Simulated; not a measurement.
**Field gradients against strain in CsCl**

```xyz
2
Lattice="0.0000 3.5100 3.5100 3.5100 0.0000 3.5100 3.5100 3.5100 0.0000" Properties=species:S:1:pos:R:3 pbc="T T T"
Cs    0.0000    0.0000    0.0000
Cl    3.5100    3.5100    3.5100
```

Atoms are numbered in the order listed.

The cell is COD entry 9008620, as deposited and not checked against the literature; nothing was relaxed.

Theory: DFT, LDA, all-electron PAW with datasets made for the crystal, scalar-relativistic.

Sampling and basis: a Γ-centred 6×6×6 k mesh, Fermi–Dirac smearing of 0.02 eV, cutoff 200 eV (chosen by the program for this cell), no spin polarisation.

The strain is applied along the Cartesian axes of the cell as listed (the other components stay zero). Fractional coordinates are held (clamped ions).

The columns are Cartesian components of the electric field gradient at the nuclei, in 10²¹ V/m².

No spin–orbit coupling: at heavy atoms the gradients can be off by tens of per cent for that reason.

Only quantities that a quadratic follows smoothly over the whole series are listed; rougher ones are left out.

| εzz | Vzz at Cs1 | Vzz at Cl2 |
| --- | --- | --- |
| -0.0200 | -1.46 | -0.29 |
| -0.0100 | -0.71 | -0.14 |
| 0.0000 | 0.00 | 0.00 |
| 0.0200 | 1.28 | 0.22 |

Question: Fit the series and give the gradient–strain slopes.

Answer: Least-squares fits y = p0 + p1 x + p2 x² to the rows give Vzz at Cs1: p1 = 68.5, p2 = -220; Vzz at Cl2: p1 = 12.8, p2 = -84. The slopes p1 are in 10²¹ V/m² per unit strain, for clamped ions.

Question: One run, at εzz = 0.0100, is withheld. Predict its row.

Answer: The fits give 0.66, 0.12; the run gave 0.66, 0.12.

Run times: 5 timed runs behind this (inputs of 2 atoms) took 4.7 to 8.9 s of wall time each (median 4.8 s), on one thread of Arm Neoverse V1 or Arm Neoverse V2. Launch command: `dft run input.yaml --threads 1 --pin off --max-ram 3072MiB --backend cpu --events-out ev --progress --plain --runs-dir out`. The hosts were shared with other jobs. The program was a development build.
